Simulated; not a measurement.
**Run record: phonons of Ca (Fm-3m)**

Computed with r²SCAN, all-electron LAPW, scalar-relativistic; not a measurement.

The cell comes from a PAW relaxation under the same functional.

Launched as:

```sh
dft run input.yaml --threads 2 --pin off --max-ram 10240MiB --backend cpu --events-out ev --progress --plain --runs-dir out
```

Input file:

```yaml
crystal:
  lattice:
    - [0.0, 2.78387181516, 2.78387181516]
    - [2.78387181516, 0.0, 2.78387181516]
    - [2.78387181516, 2.78387181516, 0.0]
  atoms:
    - { symbol: Ca, position: [0.0, 0.0, 0.0] }
kpoints:
  mp_grid: { grid: [16, 16, 16] }
scf:
  occupations: { method: fermi_dirac, width: 0.1 }
hamiltonian:
  xc: r2scan
  pseudopotentials: { kind: all_electron, lapw: { basis_error: 0.001 } }
phonons:
  qmesh: [4, 4, 4]
  qpath:
    path:
      - [0.0, 0.0, 0.0]
      - [0.5, 0.0, 0.5]
      - [0.625, 0.25, 0.625]
      - [0.375, 0.375, 0.75]
      - [0.0, 0.0, 0.0]
      - [0.5, 0.5, 0.5]
      - [0.5, 0.25, 0.75]
      - [0.5, 0.0, 0.5]
    npoints: 6
  temperatures: { t_min: 0, t_max: 1000, t_step: 100 }
```

The program printed:

```
Warning: RAYON_NUM_THREADS=2 ignored (pool sized by the plan → 2); use --threads N
LAPW: plane waves up to 4.778 Å⁻¹, error target 1.0e-3 eV per atom; small_component_spin mean_spin; Ca in spheres of 1.909 Å, 10 of its electrons in bands, Dirac shells [] (how accurate: ...
Engine: dft, aarch64-unknown-linux-gnu
Pseudopotentials: kind: all_electron
Pseudopotential: Ca, LAPW, valence charge 10, lapw/all_electron/scalar/gaussian/Ca, Koelling and Harmon's equation, gaussian nucleus
Functional definition: r2SCAN
  parameter k0 = 0.174
  parameter k1 = 0.065
  parameter a1 = 4.9479
  exchange = r2scan_x(k0 = k0, k1 = k1, a1 = a1)
  correlation = r2scan_c
Crystal: 4 atoms, lattice volume = 172.599 Å³
Basis set: ecut = 86.97557965786777 eV, 301 PW (Γ), FFT grids on a1, a2, −a1+2a2+a3, exchange–correlation at level 3
Bands: 36, of which v1, the nominal top of the filled ones, is band 20 counted from 1 (19 counted from 0)
Symmetry: 16 space group operations
k-points: 282 of 1024
Non-local potential: Ca, projectors of the file, none
Initial density: superposition of atomic densities (chi_scale 0.1, normalization cell)
Initial wavefunctions: plane waves of lowest kinetic energy (no species holds an atomic orbital)
Functional: x = r2scan, c = r2scan; τ floored in thin density (d = 2e-4 eV/Å³)
iter 1 solved again at ethr=1.61e-4 eV; its pass at ethr=1.00e-1 eV (dr2=6.44e-2 eV) is discarded
SCF iter   1: F=—  HF=-74078.726498 eV  |F-HF|=—  |Δ(HF+E_count)|=         —  Δρ=4.44e-3  dr2=6.42e-2  dr2_τ=8.72e-3  ethr=1.61e-4  ⟨swp⟩=3.1  Hψ=72239  notcnv=0
preconditioner: auto → Kerker (q_TF=auto, 2.138 Å⁻¹)  [metal: Δε(μ)=0.012 eV  Ē_g=3.901 eV  σ=0.100 eV  W_gap=0.03  n_scr=28 (ndim 8)  ℏωp=8.0 eV  f_vac=0.000  D(μ)=4.43/eV (n_scr^D=28)]
SCF iter   2: F=—  HF=-74078.913436 eV  |F-HF|=—  |Δ(HF+E_count)|=   1.87e-1  Δρ=3.61e-3  dr2=4.41e-2  dr2_τ=3.45e-4  ethr=1.60e-4  ⟨swp⟩=2.0  Hψ=30182  notcnv=0
[... 178 lines left out ...]
  supercell 1 (4 cells, vectors [1, 0, 0], [0, 2, -1], [0, -4, 4] in multiples of the cell's): 2 displaced members by 0.01 Å; free energy -74078.984364 eV; taken off its force constants: by the sum rule 6.4e-6, by the ...
  symmetry images taken by strict's conditions (phonons.symmetry_images: auto; settled by no image being taken that strict refuses)
  supercell 2 (4 cells, vectors [1, 0, 0], [-1, 1, 1], [0, 0, 4] in multiples of the cell's): 2 displaced members by 0.01 Å; free energy -74078.984364 eV; taken off its force constants: by the sum rule 6.9e-6, by the ...
  symmetry images taken by strict's conditions (phonons.symmetry_images: auto; settled by no image being taken that strict refuses)
  supercell 3 (4 cells, vectors [1, 0, 0], [0, 1, -1], [0, 0, 4] in multiples of the cell's): 1 displaced member by 0.01 Å; free energy -74078.984364 eV; taken off its force constants: by the sum rule 1.2e-5, by the ...
  symmetry images taken by strict's conditions (phonons.symmetry_images: auto; settled by no image being taken that strict refuses)
  supercell 4 (4 cells, vectors [1, 0, 0], [0, 1, 0], [0, 0, 4] in multiples of the cell's): 1 displaced member by 0.01 Å; free energy -74078.984364 eV; taken off its force constants: by the sum rule 1.8e-5, by the symmetrisation ...
  symmetry images taken by strict's conditions (phonons.symmetry_images: auto; settled by no image being taken that strict refuses)
  supercell 5 (4 cells, vectors [0, 1, -2], [-1, 1, 1], [0, 0, 4] in multiples of the cell's): 2 displaced members by 0.01 Å; free energy -74078.984364 eV; taken off its force constants: by the sum rule 8.1e-5, by the ...
  symmetry images taken by strict's conditions (phonons.symmetry_images: auto; settled by no image being taken that strict refuses)
  q = [0.0000, 0.0000, 0.0000] (star 1, supercell 1; hermiticity 0.00e0, symmetrization 7.26e-17): -0.00 -0.00 -0.00
  q = [0.0000, 0.0000, 0.2500] (star 8, supercell 4; hermiticity 0.00e0, symmetrization 8.29e-16): 53.01 53.01 118.17
  q = [0.0000, 0.0000, -0.5000] (star 4, supercell 1; hermiticity 2.33e-16, symmetrization 3.09e-4): 76.33 76.33 159.83
  q = [0.0000, 0.2500, 0.2500] (star 6, supercell 3; hermiticity 2.66e-51, symmetrization 3.32e-16): 92.68 92.68 113.32
  q = [0.0000, 0.2500, -0.5000] (star 24, supercell 1; hermiticity 3.81e-16, symmetrization 4.36e-16): 107.39 119.37 156.51
  q = [0.0000, 0.2500, -0.2500] (star 12, supercell 2; hermiticity 5.57e-17, symmetrization 3.98e-16): 74.81 126.03 139.18
  q = [0.0000, -0.5000, -0.5000] (star 3, supercell 2; hermiticity 4.42e-16, symmetrization 2.20e-6): 131.28 131.28 169.72
  q = [0.2500, -0.5000, -0.2500] (star 6, supercell 5; hermiticity 9.53e-17, symmetrization 3.81e-16): 110.14 151.69 151.69
  joined force constants: q→R imaginary residual 0.00e0
  density of states and harmonic sums: on the 20×20×20 q-mesh, interpolated from the force constants of a 4×4×4 supercell (no non-analytic term)
  largest difference from the sums on the solved wave vectors: F 1.27e-2 eV, S 1.67e-5 and C_V 4.01e-6 eV/K
```

The calculation finished and met its thresholds.

### Phonons on the q mesh

Harmonic phonons of a crystal by Kohn-Sham DFT at the given cell, standard atomic masses, acoustic sum rule imposed; negative wavenumbers are unstable modes; one row a degenerate set, branches counted upwards.

| Item | Value |
| --- | --- |
| Unstable phonons | no |

```tsv
point	q a (r.l.u.)	q b (r.l.u.)	q c (r.l.u.)	branch	phonon wavenumber (cm⁻¹)	degeneracy
0.25/0/0	0.25	0	0	1	53	2
0.25/0/0	0.25	0	0	3	118.2	1
L	0.5	0	0	1	76.3	2
L	0.5	0	0	3	159.8	1
0.25/0.25/0	0.25	0.25	0	1	92.7	2
0.25/0.25/0	0.25	0.25	0	3	113.3	1
0.5/0.25/0	0.5	0.25	0	1	107.4	1
0.5/0.25/0	0.5	0.25	0	2	119.4	1
0.5/0.25/0	0.5	0.25	0	3	156.5	1
-0.25/0.25/0	-0.25	0.25	0	1	74.8	1
-0.25/0.25/0	-0.25	0.25	0	2	126	1
-0.25/0.25/0	-0.25	0.25	0	3	139.2	1
X	0.5	0.5	0	1	131.3	2
X	0.5	0.5	0	3	169.7	1
W	-0.25	0.5	0.25	1	110.1	1
W	-0.25	0.5	0.25	2	151.7	2
```

**Harmonic thermodynamics**

Sums over wave vectors interpolated from the q mesh.

```
Zero point energy : 21.29 meV/atom
```

```csv
temperature (K),phonon heat capacity (k_B/atom),phonon entropy (k_B/atom),phonon free energy (meV/atom)
100,2.382,1.997,14.61
200,2.824,3.829,-11.18
300,2.92,4.996,-49.52
400,2.954,5.842,-96.38
500,2.971,6.503,-149.7
600,2.979,7.045,-208.1
700,2.985,7.505,-270.9
800,2.988,7.904,-337.3
900,2.991,8.256,-406.9
1000,2.992,8.571,-479.5
```

Keep in mind: responses of metals move with mesh and smearing.

Cost: 11 min on 2 threads of Arm Neoverse V2, with other jobs on the host, peak memory 1.7 GiB.
